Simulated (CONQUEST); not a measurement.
The system is BaH2.

```
Ba H
1.0
     4.46203    0.00000    0.00000
     0.00000    6.05529    0.00000
     0.00000    0.00000    7.72845
Ba H
4 8
Direct
  0.00269 0.25348 0.66548
  0.50269 0.25348 0.16548
  0.00134 0.75552 0.33417
  0.50133 0.75552 0.83417
  0.49643 0.99873 0.49762
  0.99643 0.99873 0.99762
  0.49830 0.49997 0.49687
  0.99830 0.49997 0.99687
  0.00035 0.25824 0.33386
  0.50035 0.25824 0.83386
  0.48655 0.74858 0.16238
  0.98655 0.74858 0.66238
```

The cell comes from a database or a generator and needn't be the stable form of this composition.

The cell isn't the ideal one: atoms moved at random, drawn with an rms of 0.05 Å.

Base run:

* Program: CONQUEST 1.3
* Functional: PBE
* Potentials or basis: PseudoDojo NC PBE, SZ, grid cutoff 120 Ha
* k mesh: 6 × 5 × 4
* Occupations: fermi-dirac, width 0.05 eV
* Spin: no spin polarisation

Its results: band gap on the k mesh 2.73 eV; pressure 7.1 GPa; largest force 0.331 eV/Å.

Question: The run is repeated on the same cell with these changes: potentials or basis from PseudoDojo NC PBE, SZ, grid cutoff 120 Ha to PseudoDojo NC PBE, DZP, grid cutoff 120 Ha. What comes out?

Answer: Band gap on the k mesh 1.70 eV; pressure 0.2 GPa; largest force 0.217 eV/Å.

Caveats: spin-orbit coupling is left out, which moves the levels of the heavy elements; an odd mesh through Γ misses points on the zone boundary, where band edges often lie; the basis of atomic orbitals isn't converged, which shifts pressures, moduli and gaps; the atomic basis is small (some runs); the box holds several primitive cells, so bands are folded and the points are those of the box's own zone (some runs).

Run times: of two timed runs behind this (PBE single point), the shorter took 94 s of wall time and the longer 2.8 min, on one thread of AMD EPYC (Zen 3) or AMD EPYC 7B13 (Zen 3). Launch command: `OMP_NUM_THREADS=1 Conquest`. The hosts were shared with other jobs.
